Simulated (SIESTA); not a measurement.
This SIESTA 5.4.2 run on TiMo needs a look.

The input TiMo.fdf:

```
SystemName                      TiMo
SystemLabel                     TiMo
NumberOfSpecies                 2
NumberOfAtoms                   2
%block ChemicalSpeciesLabel
  1  42 Mo
  2  22 Ti
%endblock ChemicalSpeciesLabel

UseStructFile                   true

%block kgrid.MonkhorstPack
   10   0   0  0.0
    0  10   0  0.0
    0   0   6  0.0
%endblock kgrid.MonkhorstPack
XC.Functional                   GGA
XC.Authors                      PBE
PAO.BasisSize                   DZP
PAO.EnergyShift                 0.2 Ry
Mesh.Cutoff                     800 Ry
OccupationFunction              FD
ElectronicTemperature           0.05 eV
MaxSCFIterations                100
SCF.MustConverge                false
SCF.Mixer.Method                Pulay
SCF.Mixer.Weight                0.25
SCF.Mixer.History               8
SCF.DM.Tolerance                5.0e-05
SCF.H.Tolerance                 1.0e-03 eV
WriteForces                     true
Charge.Mulliken                 end
%block PAO.Basis
  Mo 5
  n=4 0 2
    3.234 0.000
  n=5 0 2
    8.986 0.000
  n=4 1 2
    3.729 0.000
  n=5 1 1
    8.986
  n=4 2 2
    6.762 0.000
  Ti 5
  n=3 0 2
    3.144 0.000
  n=4 0 2
    8.756 0.000
  n=3 1 2
    3.568 0.000
  n=4 1 1
    8.756
  n=3 2 2
    6.267 0.000
%endblock PAO.Basis
```

TiMo.STRUCT_IN

```
   1.5935720000    -2.3604228448     0.0000000000
   1.5935720000     2.3604228448     0.0000000000
   0.0000000000     0.0000000000     4.2507215034
2
1  42    0.0000000000     0.0000000000     0.0000000000
2  22    0.5000000000     0.5000000000     0.5000000000
```

Potentials or basis: PseudoDojo 0.4 standard (PBE files), DZP (energy shift 0.003 Ry; two zetas on semicore shells).

Launch:

```bash
$ siesta TiMo.fdf > TiMo.out 2>&1
```

TiMo.out:

```text
Version         : 5.4.2

                           ***********************
                           *  WELCOME TO SIESTA  *
                           ***********************

 NOTE: Siesta V5 introduces some new defaults for basis-set generation
 NOTE: which might lead to slightly different numerical results.
 NOTE: Please see the manual for full details and compatibility measures.

reinit: Reading from file TiMo.fdf

reinit: -----------------------------------------------------------------------
reinit: System Name: TiMo
reinit: -----------------------------------------------------------------------
reinit: System Label: TiMo
reinit: -----------------------------------------------------------------------

initatom: Reading input for the pseudopotentials and atomic orbitals ----------
Species number:   1 Atomic number:   42 Label: Mo
Species number:   2 Atomic number:   22 Label: Ti

Ground state valence configuration (from tables):   5s01  5p00  4d05  4f00
Ground state valence configuration (from tables):   4s02  4p00  3d02  4f00

---- Processing specs for species: Mo
Reading pseudopotential information in PSML from:
[... 735 lines left out ...]
    Basis Pressure for species 2(Ti) :      0.2000000 GPa

    Orbital volume contribution        =           3.227393 eV
    (Free)E + p_basis*V_orbitals       =       -3523.990945 eV
    (Free)Eharris+ p_basis*V_orbitals  =       -3523.990945 eV

mulliken: Atomic and Orbital Populations:

Species: Mo
Atom  Qatom  Qorb
               4s      4s      5s      5s      4py     4pz     4px     4py
               4pz     4px     5py     5pz     5px     4dxy    4dyz    4dz2
               4dxz    4dx2-y2 4dxy    4dyz    4dz2    4dxz    4dx2-y2
   1 14.440   1.796   0.051   0.084   0.541   1.899   1.898   1.895   0.100
              0.082   0.091   0.246   0.236   0.253   1.106   1.216   1.280

              1.450   1.125  -0.087  -0.251  -0.177  -0.213  -0.181

Species: Ti
Atom  Qatom  Qorb
               3s      3s      4s      4s      3py     3pz     3px     3py
               3pz     3px     4py     4pz     4px     3dxy    3dyz    3dz2
               3dxz    3dx2-y2 3dxy    3dyz    3dz2    3dxz    3dx2-y2
   2 11.560   1.831   0.044  -0.076   0.407   1.938   1.941   1.941   0.062
              0.067   0.065   0.275   0.188   0.196   0.542   0.612   0.621

              0.602   0.631  -0.064  -0.100  -0.068  -0.001  -0.094

mulliken: Qtot =       26.000

Mulliken Atomic Populations:
Atom #   charge [q] valence [e]  Species
     1    -0.440010   14.440010  Mo
     2     0.440010   11.559990  Ti
 Total    -0.000000

Job completed
```

Task: What happened, and what is wrong with the input?

Result: The run converged. The input holds a flaw that was put in on purpose: energy shift far too large (PAO.EnergyShift = 0.2 Ry). The program doesn't stop on it, so the numbers can't be trusted though the run ends normally.

Time and hardware: the PBE single point behind this (2 atoms in its input) needed 89 s of wall time on one thread of Intel Xeon 6975P-C (Granite Rapids). The host was shared with other jobs.
